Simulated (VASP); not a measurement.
Runs of VASP 6.6.1 on CuF2. It takes space group P2_1/c (No. 14, monoclinic). Conventional cell: a = 3.160 Å, b = 4.631 Å, c = 5.403 Å, α = 90.00°, β = 121.67°, γ = 90.00°. Around Cu (site symmetry -1) lie 6 F at 1.92 to 2.21 Å. F (site symmetry 1) is surrounded by 3 Cu at 1.92 to 2.21 Å. The cell is a database's computed one.

```tsv
level	potentials or basis	k mesh	cutoff (eV)	smearing	gap on the mesh (eV)	pressure (GPa)	largest force (eV/Å)
PBEsol	VASP PAW PBE potentials, release 64 (Cu, F)	12 × 8 × 8	520	gaussian 0.5 eV	none	0.8	0.16
PBEsol	VASP PAW PBE potentials, release 64 (Cu, F_h)	12 × 8 × 8	900	gaussian 0.1 eV	none	-0.7	-
PBEsol	VASP PAW PBE potentials, release 64 (Cu, F)	12 × 8 × 8	700	gaussian 0.1 eV	none	-0.1	(b)
PBEsol	VASP PAW PBE potentials, release 64 (Cu, F)	20 × 12 × 12	520	gaussian 0.1 eV	none	0.0	-
r2SCAN	VASP PAW PBE potentials, release 64 (Cu, F)	12 × 8 × 8	520	gaussian 0.1 eV	none	0.0	(a)
```

Alike in all rows: task single point; no spin polarisation; cell as given.

Question: Estimate the missing entries.

Answer: (a) 0.09; (b) 0.01.

Caveats: the PAW data sets were made with another functional, which shifts forces and pressure a little; the run has no spin polarisation; semilocal functionals often make such compounds metallic where correlation or magnetic order opens a gap, which also shifts bond lengths; the cutoff is under 1.25 times the usual one of these potentials, so pressure, stress and relaxed cells hold a basis-set (Pulay) error (some runs).

A gap of «none» marks a metal or a gap under the smearing width.

Wall-clock times with 6 atoms in the input: PBEsol single point (4 runs), 4.5 to 14 min each; r2SCAN single point, 14 min. They ran on one MPI rank of Intel Xeon 6975P-C (Granite Rapids). Launch command: `mpirun -np 1 vasp_std > vasp.out`. The times give a sense of scale, and aren't a controlled comparison. The hosts were shared with other jobs, which can slow a run.
